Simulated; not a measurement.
Input of a run:

Contents of input.yaml:

```yaml
crystal:
  lattice:
    - [3.196, 0.0, 0.0]
    - [0.0, 3.196, 0.0]
    - [0.0, 0.0, 3.196]
  atoms:
    - { symbol: In, position: [0.5, 0.5, 0.5] }
    - { symbol: Rh, position: [0.0, 0.0, 0.0] }
hamiltonian:
  xc: pbe
  pseudopotentials: { kind: paw }
kpoints:
  mp_grid: { grid: [8, 8, 8] }
scf:
  occupations: { method: fermi_dirac, width: 0.05 }
output:
  forces: true
  stress: true
  eigenvalues: true
relax:
  f_tol: 0.01
  max_steps: 40
  cell: { stress_tol: 0.05 }
```

Potentials or basis: built-in PAW.

Command:

```bash
$ dft run input.yaml --threads 2 --pin off --max-ram 5632MiB --backend cpu --events-out ev --progress --plain --runs-dir out
```

Problem. Estimate the band gap on the k mesh.

Solution. None (metal or under the smearing width).

Problem. Estimate the space group after relaxing (to 0.05 Å).

Solution. Pm-3m (No. 221).

Final structure:
```xyz
2
Lattice="3.2368 0.0000 0.0000 0.0000 3.2368 0.0000 0.0000 0.0000 3.2368" Properties=species:S:1:pos:R:3 pbc="T T T"
In    1.6184    1.6184    1.6184
Rh    0.0000    0.0000    0.0000
```

 Zero-point motion and thermal expansion aren't in these numbers.

Cost: a run of the PBE cell relaxation behind this (2 atoms in its input) took 4.9 s (wall time) on 2 threads of Arm Neoverse V2, with a peak memory of 0.31 GiB. The host was shared, so the time is rough. The program was a development build.
